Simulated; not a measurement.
What DFT gives for RbVF₃

```
Rb F V
1.0
     4.22851    0.00000    0.00000
     0.00000    4.22851    0.00000
     0.00000    0.00000    4.22851
Rb F V
1 3 1
Direct
  0.00000 0.00000 0.00000
  0.50000 0.50000 0.00000
  0.00000 0.50000 0.50000
  0.50000 0.00000 0.50000
  0.50000 0.50000 0.50000
```

Method: PBE, spin-orbit coupling; PAW, plane waves to 420 eV, 6×6×6 Γ-centred mesh, gaussian occupations (width 0.0135 eV), atoms fixed.

Magnetic state (reached from a saved solution, and it need not be the lowest): V5 along (0.00, 0.00, 1.00).

Q: How large are the moments?

A: V5 2.73 μB of spin moment in Bader basins; net size 3.00 μB a cell.

Q: Which element gives electrons and which takes them?

A: Bader charges in e: Rb +0.88, V +1.56, F -0.81. In the mean V gives up most and F takes most.

Q: Are the atoms at rest?

A: The forces vanish by the symmetry of the sites.

Q: Metal or insulator? Give the gap.

A: The gap is 0.80 eV, indirect (the least direct gap found is 1.14 eV). A semilocal functional usually gives too small a gap.

Q: Is it stable against the elements?

A: -2.61 eV an atom against the elements' usual phases (free molecules for gases, crystals otherwise, with no correction for O₂ or N₂), so it is bound against them; other compounds may still compete. Relaxing would lower it.

Q: What does the stress say?

A: The pressure is 0.3 GPa (compression positive), so with the atoms held at these fractions the cell is close to zero pressure.

Q: What is the character of the valence top and the conduction bottom?

A: Within 0.7 eV of the edges, the states project mainly on V d (91 %) below the gap and on V d (88 %) above it.

Origin: a database entry at a rescaled volume. Caveats: the SCF threshold is loose for a stress.

Cost: the run behind this (5 atoms in its input) took 42 s (wall time) on 2 threads (processor not recorded). The program was a development build.
